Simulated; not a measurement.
**BiO: the effect of functional**

BiO:

```xyz
2
Lattice="1.9591 1.1311 3.0586 -1.9591 1.1311 3.0586 0.0000 -2.2621 3.0586" Properties=species:S:1:pos:R:3 pbc="T T T"
Bi    0.0000    0.0000    0.0667
O     0.0000    0.0000    2.4566
```

The cell comes from a database or a generator and needn't be the stable form of this composition.

The cell isn't the ideal one: volume scaled by 0.94.

Alike in all runs:

```yaml
Program: an electronic-structure code
Task: single point
Potentials_or_basis: built-in PAW
k_mesh: 8 × 8 × 8
Occupations: fermi-dirac, width 0.05 eV
Spin: no spin polarisation
```

```tsv
functional	cutoff	pressure (GPa)	largest force (eV/Å)
LDA	420 eV (not typed: the program's choice for these potentials)	0.0	0.02
PBEsol	420 eV (not typed: the program's choice for these potentials)	2.4	0.01
r2SCAN	500 eV (not typed: the program's choice for these potentials)	?	?
```

What does the run with functional r2SCAN give?

Pressure 3.6 GPa; largest force 0.05 eV/Å.

Caveats: an odd number of electrons without spin polarisation forces a metal; a magnetic or distorted state may lie lower; the PAW data sets come from PBE, with cores solved anew for the run's functional, which leaves a small shift of forces and pressure.

Runs at the PBE level aren't shown here.

Wall time of the runs with 2 atoms in the input: PBEsol single point, 3.6 s; LDA single point, 5 s; r2SCAN single point, 9.7 s. They ran on 2 threads of Intel Xeon at 2.5 GHz (Skylake/Cascade Lake). Each time covers all that its run computed. The hosts were shared, and the program was a development build.
